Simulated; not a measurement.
**Migration of H in SnP**

These are results of DFT PBE, scalar-relativistic, plane waves, PAW, not measurements. Settings: 420 eV cutoff, 4×4×4 k-mesh, Gaussian smearing of 0.10 eV, no spin polarisation.

In a supercell of 16 host sites, interstitial H hops to an equivalent place, moving 3.87 Å between the relaxed ends. Climbing-image nudged elastic band at fixed cell with images 0 (start) to 6 (end), the path measured over all atoms, converged to 0.05 eV/Å; the order of the saddle wasn't checked, and the small cell leaves errors of about a tenth of an eV. Zero-point motion and tunnelling, which matter for H, are left out.

A cell with an odd number of electrons and no spin polarisation is a metal by construction and may be lower with spin.

Command:

```bash
dft run input.yaml --threads 4 --pin off --max-ram 8192MiB --backend cpu --events-out ev --progress --plain --runs-dir out
```

Input:

```yaml
crystal:
  lattice:
    - [0.0, 7.7315784409, 0.0]
    - [7.7315784409, 0.0, 0.0]
    - [-3.8657892205, -3.8657892205, -6.1044293252]
  atoms:
    - { symbol: Sn, position: [0.0568083527, 0.056844834, 0.1133764075] }
    - { symbol: Sn, position: [-0.0009046018, 0.4991342456, -0.0020421427] }
    - { symbol: Sn, position: [0.4991081618, -0.0008417697, -0.0020279412] }
    - { symbol: Sn, position: [0.0010422009, 0.0010897446, 0.5037531962] }
    - { symbol: Sn, position: [0.5079993407, 0.5079663821, 0.0157048333] }
    - { symbol: Sn, position: [0.0009898447, 0.5030867679, 0.5037585219] }
    - { symbol: Sn, position: [0.5031543084, 0.0010219949, 0.5038735844] }
    - { symbol: Sn, position: [0.5030567203, 0.5031162798, 0.5037022049] }
    - { symbol: P, position: [0.2836343377, 0.2835195917, 0.5667406803] }
    - { symbol: P, position: [0.284245775, 0.7842757081, 0.5681893269] }
    - { symbol: P, position: [0.7841834597, 0.2842509734, 0.5681613366] }
    - { symbol: P, position: [0.2854723237, 0.2855205532, 0.0701546984] }
    - { symbol: P, position: [0.7598483809, 0.7597658162, 0.5192400576] }
    - { symbol: P, position: [0.2856388008, 0.7849780051, 0.0703163102] }
    - { symbol: P, position: [0.7850101553, 0.2854502514, 0.0701707147] }
    - { symbol: P, position: [0.7849079404, 0.7849649823, 0.0701617239] }
    - { symbol: H, position: [0.8795031333, -0.120889411, 0.7584569746] }
basis:
  ecutwfc: 420
  xc_grid: 2
kpoints:
  mp_grid: { grid: [4, 4, 4], shift: [0.0, 0.0, 0.0] }
hamiltonian:
  xc: pbe
scf:
  occupations: { method: gaussian, width: 0.1 }
output:
  forces: true
neb:
  images: 5
  f_tol: 0.05
  max_iterations: 70
  order_check: false
  final_atoms:
    - { symbol: Sn, position: [-0.0008918382, -0.0008417697, -0.0020279412] }
    - { symbol: Sn, position: [0.0079993407, 0.5079663821, 0.0157048333] }
    - { symbol: Sn, position: [0.5568083527, 0.056844834, 0.1133764075] }
    - { symbol: Sn, position: [0.0031543084, 0.0010219949, 0.5038735844] }
    - { symbol: Sn, position: [0.4990953982, 0.4991342456, -0.0020421427] }
    - { symbol: Sn, position: [0.0030567203, 0.5031162798, 0.5037022049] }
    - { symbol: Sn, position: [0.5010422009, 0.0010897446, 0.5037531962] }
    - { symbol: Sn, position: [0.5009898447, 0.5030867679, 0.5037585219] }
    - { symbol: P, position: [0.2841834597, 0.2842509734, 0.5681613366] }
    - { symbol: P, position: [0.2598483809, 0.7597658162, 0.5192400576] }
    - { symbol: P, position: [0.7836343377, 0.2835195917, 0.5667406803] }
    - { symbol: P, position: [0.2850101553, 0.2854502514, 0.0701707147] }
    - { symbol: P, position: [0.784245775, 0.7842757081, 0.5681893269] }
    - { symbol: P, position: [0.2849079404, 0.7849649823, 0.0701617239] }
    - { symbol: P, position: [0.7854723237, 0.2855205532, 0.0701546984] }
    - { symbol: P, position: [0.7856388008, 0.7849780051, 0.0703163102] }
    - { symbol: H, position: [0.3795031333, -0.120889411, 0.7584569746] }
```

Course of the band:

```
iteration largest band force (eV/Å) climbing image energies over image 0 (eV)
        1                      1.125            none  0.000 0.303 1.255 1.758 1.257 0.304 0.000
        2                      1.163            none  0.000 0.304 0.762 1.276 0.764 0.304 0.000
        3                      0.638            none  0.000 0.184 0.591 1.025 0.591 0.185 0.000
        4                      0.393               3  0.000 0.156 0.538 0.890 0.538 0.157 0.000
        5                      0.369               3  0.000 0.156 0.534 0.826 0.534 0.157 0.000
        6                      0.214               3  0.000 0.171 0.547 0.732 0.547 0.172 0.000
        7                      0.079               3  0.000 0.182 0.544 0.720 0.545 0.181 0.000
        8                      0.036               3  0.000 0.187 0.541 0.719 0.540 0.189 0.000
```

Final band:

```tsv
image	path (Å)	E − E(0) (eV)	H x (Å)	H y (Å)	H z (Å)	force on H (eV/Å)
0	0.00	0.000	-3.867	3.868	-4.630	0.01
1	0.80	0.187	-3.866	3.140	-4.613	0.41
2	1.60	0.541	-3.866	2.489	-4.513	0.06
3	2.39	0.719	-3.865	1.934	-4.131	0.01
4	3.19	0.540	-3.866	1.382	-4.517	0.04
5	3.99	0.189	-3.866	0.732	-4.614	0.41
6	4.79	0.000	-3.867	0.002	-4.630	0.01
```

Barrier 0.72 eV. It took 18 min on 4 threads of Intel(R) Xeon(R) Platinum 8488C (Sapphire Rapids), on a shared host, peak memory 5 GiB.